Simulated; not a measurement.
# SrHg: enthalpy under pressure, worked through

Level of theory: DFT PBE, scalar-relativistic, plane waves, PAW. (420 eV cutoff, 10×10×10 k-mesh, Gaussian smearing of 0.10 eV, no spin polarisation)

The relaxed crystal:

```xyz
2
Lattice="4.0161 0.0000 0.0000 0.0000 4.0161 0.0000 0.0000 0.0000 4.0161" Properties=species:S:1:pos:R:3 pbc="T T T"
Sr    2.0081    2.0081    2.0081
Hg    0.0000    0.0000    0.0000
```

Cell and atoms were relaxed at each target pressure within the start's symmetry (Pm-3m), at zero temperature; other phases can be more stable under pressure. H = E + PV with P the target; E is the free energy at the smearing used, whose derivative the pressure is, per atom and counted from zero pressure. The mesh named is that at zero pressure; some other pressures ran on another.

Spin–orbit coupling is left out, which can shift energies with elements as heavy as these.

```
P (GPa) V (Å³/atom) E − E0 (meV) H − H0 (meV)
      0       32.389           0.0           0.0
      3       29.661          23.9         579.3
      8       26.816         123.8        1462.7
     15       24.442         289.8        2578.1
     30       21.466         694.0        4713.5
     60       18.361        1533.3        8409.3
```

Question: Thermodynamics gives dH/dP = V along a relaxed path. Integrate V over P by the trapezoid rule and compare with the computed enthalpies.

Answer: With 1 eV/Å³ = 160.22 GPa, each step adds the mean volume times ΔP / 160.22:
```csv
P (GPa),∫V dP (meV),H − H0 (meV),difference (meV)
3,580.9,579.3,1.6
8,1462.2,1462.7,-0.5
15,2581.9,2578.1,3.8
30,4731.0,4713.5,17.4
60,8459.7,8409.3,50.4
```

V(P) curves upward, so the trapezoid rule runs high; integrating a smooth curve through the same points puts that excess at about 56.5 meV at 60 GPa, against the 50.4 meV found. What is left comes from the shape of V(P) between points this far apart, and from the mesh, the smearing and the stress tolerance.

Question: At 60 GPa, how much of the enthalpy change is stored energy and how much is the PV term?

Answer: E rises by 1533 meV/atom and PV is 60 × 18.361 / 160.22 = 6876 meV/atom, so PV makes 82 % of ΔH. So between rival structures at high pressure a small difference in volume can outweigh the difference in energy: 1 % of this volume is worth 68.8 meV/atom at this pressure.

Question: What bulk modulus do the lowest pressures give?

Answer: From the pressures that the runs reached, -2.97 GPa (37.702 Å³) and 3.02 GPa (29.661 Å³), B = −ΔP/Δln V = 5.99 / 0.2399 = 25 GPa, a mean over that range.

Timing: 7 of the runs behind this (inputs of 2 atoms) took 18 to 24 s of wall time each (median 22 s), on one thread (processor not recorded). For example: PBE cell relaxation, 19 s. The program was a development build.
